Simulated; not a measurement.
## PbO (Litharge): the effect of exact exchange

The system is PbO (Litharge).

```
Pb O
1.0
     3.99000    0.00000    0.00000
     0.00000    3.99000    0.00000
     0.00000    0.00000    5.01000
Pb O
2 2
Direct
  0.50000 0.00000 0.76000
  0.00000 0.50000 0.24000
  0.50000 0.50000 0.00000
  0.00000 0.00000 0.00000
```

Alike in all runs:

| Property | Result |
| --- | --- |
| Program | unnamed code |
| Task | single point |
| Functional | HSE06 form with a typed share of exact exchange |
| Potentials or basis | built-in PAW |
| Cutoff | 420 eV (not typed: the program's choice for these potentials) |
| k mesh | 4 × 4 × 3 |
| Occupations | fermi-dirac, width 0.05 eV |
| Spin | no spin polarisation |

```tsv
exact exchange	gap on the mesh (eV)	pressure (GPa)	largest force (eV/Å)
0.25	1.82	-0.9	0.65
0.3	1.97	-1.6	0.77
0.4	2.26	-3.1	1.00
0.5	?	?	?
```

Q: What does the run with exact exchange 0.5 give?

A: gap on the mesh 2.56 eV; pressure -4.5 GPa; largest force 1.23 eV/Å.

Worked out: A straight line through the other rows of the gap on the mesh, of slope 2.93 eV per unit of exact exchange, extrapolates to 2.55 eV, against the run's 2.56. A straight line through the other rows of the pressure, of slope -14.7 GPa per unit of exact exchange, extrapolates to -4.6 GPa, against the run's -4.5. A straight line through the other rows of the largest force, of slope 2.33 eV/Å per unit of exact exchange, extrapolates to 1.23 eV/Å, against the run's 1.23.

Caveats: odd divisions of the mesh miss points on the zone boundary, where band edges often lie, so the gap on the mesh can be too wide; spin-orbit coupling is left out, which as a rule narrows the gap of such compounds by several tenths of an eV; the PAW data sets come from PBE, with cores solved anew for the run's functional, which leaves a small shift of forces and pressure; the thresholds are loose for stress; forces of over 1 eV/Å show positions far from the minimum, so gaps and moduli don't describe the material at rest (some runs).

A k mesh can miss the band edges.

Cost: 4 timed runs behind this (inputs of 4 atoms) took 17 to 21 s of wall time each, on 2 threads of Intel Xeon 6975P-C (Granite Rapids). Launch command: `dft run input.yaml --threads 2 --pin off --max-ram 5632MiB --backend cpu --events-out ev --progress --plain --runs-dir out`. The hosts were shared, so the times are rough. The program was a development build.
